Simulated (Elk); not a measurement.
The cell comes from COD entry 1524957, which wasn't checked; take it as a given geometry. The listed cell was then made from it by scaling, straining or moving an atom.

A run on TbCu: DFT, PBE, all-electron APW+lo, Dirac cores, scalar-relativistic bands (Elk 11.2.3 with local patches). The input:

```
tasks
  0
  110
  115
  15

xctype
  20

rgkmax
  8.0

gmaxvr
  16.0

lmaxapw
  10

lmaxo
  7

lmaxi
  3

nrmtscf
  2.0

nempty
  8

epspot
  1e-06

epsengy
  1e-05

maxscl
  120

hmaxvr
  6.0

lradstp
  4

swidth
  0.002

reducebf
  0.5

spinpol
  .true.

tforce
  .true.

sppath
  './'

avec
  6.44449153538 0.00000000000 0.00000000000
  0.00000000000 6.44449153538 0.00000000000
  0.00000000000 0.00000000000 6.52092316771

atoms
  2
  'Tb.in'
  1
  0.500000000000 0.500000000000 0.500000000000   0.000 0.000 -0.500
  'Cu.in'
  1
  0.000000000000 0.000000000000 0.000000000000   0.000 0.000 0.000

ngridk
  10 10 9
```

Sphere radii set in the species files: Tb 2.80, Cu 2.40 bohr.

Total energy and RMS change of the potential by loop (first and last loops):

| loop | E (Ha) | RMS ΔV (Ha) |
| --- | --- | --- |
| 1 | -13372.661745 | – |
| 2 | -13374.862806 | 2.56e+00 |
| 3 | -13372.094990 | 2.54e+00 |
| 4 | -13368.832096 | 1.91e+00 |
| 5 | -13369.193379 | 1.18e+00 |
| 113 | -13374.146823 | 4.42e-05 |
| 114 | -13374.146867 | 3.77e-05 |
| 115 | -13374.144073 | 3.44e-05 |
| 116 | -13374.146691 | 5.32e-05 |
| 117 | -13374.145538 | 3.43e-05 |
| 118 | -13374.150047 | 2.70e-05 |
| 119 | -13374.161555 | 3.07e-05 |
| 120 | -13374.144503 | – |

**Question.** Did this run give a result to trust?

**Answer.** No. The loop stopped after 120 iterations without meeting its targets.

Cost: the Elk run behind this (2 atoms in its input) lasted 36 min of wall time on one thread (processor not recorded).
